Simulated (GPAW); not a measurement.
Runs of GPAW 26.7.0 on CsSnI3. It takes space group Pm-3m (No. 221, cubic). Conventional cell: a = 6.206 Å, b = 6.206 Å, c = 6.206 Å, α = 90.00°, β = 90.00°, γ = 90.00°. Around Cs (site symmetry m-3m) lie 12 I at 4.39 Å. I (site symmetry 4/mmm) has 2 Sn at 3.10 Å as nearest neighbours. Sn (site symmetry m-3m) has 6 I at 3.10 Å as nearest neighbours. 

| task | level | potentials or basis | cell | optimizer | fmax | max steps | convergence | gap on the mesh (eV) | pressure (GPa) | relaxed volume (Å³/atom) |
| --- | --- | --- | --- | --- | --- | --- | --- | --- | --- | --- |
| single point | PBE | GPAW PAW data sets (gpaw-data 1.2.1), pw | strain = -0.01 | - | - | - | - | 0.27 | 0.8 | - |
| single point | PBE | GPAW PAW data sets (gpaw-data 1.2.1), pw | strain = -0.04 | - | - | - | - | 0.25 | 0.8 | - |
| relaxation of cell and atoms | RPBE+D3(BJ) | the program's PAW data sets (release 1.2.1) made for this functional, pw | relaxed | BFGS | 0.02 eV/Å | 60 | density=1e-05 forces=0.0001 | (b) | 0.0 | (a) |
| single point | PBE | GPAW PAW data sets (gpaw-data 1.2.1), pw | strain = -0.02 | - | - | - | - | 0.26 | 0.8 | - |
| relaxation of cell and atoms | RPBE | the program's PAW data sets (release 1.2.1) made for this functional, pw | relaxed | BFGS | 0.02 eV/Å | 60 | density=1e-05 forces=0.0001 | 0.77 | 0.0 | 53.47 |

Alike in all rows: no spin polarisation; k mesh 4 × 4 × 4; cutoff (eV) 600; smearing fermi-dirac 0.05 eV.

Question: Estimate the missing entries.

Answer: (a) 37.60; (b) none.

Caveats: spin-orbit coupling is left out, which moves the levels of the heavy elements (some runs); the density grid can change from cell to cell, which puts small steps into energies and stress (some runs); the cell was measured hot, at 500 K (some runs); the real-space grid changes only in steps as the cell moves (some runs); the volume moved by over 15 % at a fixed basis, so the end points are rough (some runs); pairwise dispersion overbinds metals, which lowers pressure and volume (some runs).

A k mesh can miss the band edges, and the runs leave out spin-orbit coupling on Cs, I, Sn.

Wall times with 5 atoms in the input: PBE single point (3 runs), 82 s to 1.7 min each; RPBE cell relaxation, 3.1 min; RPBE+D3(BJ) cell relaxation, 3.5 min. They ran on one thread of Arm Neoverse V1 or Arm Neoverse V2. This isn't a like-for-like benchmark. The hosts were shared, so the times are rough.
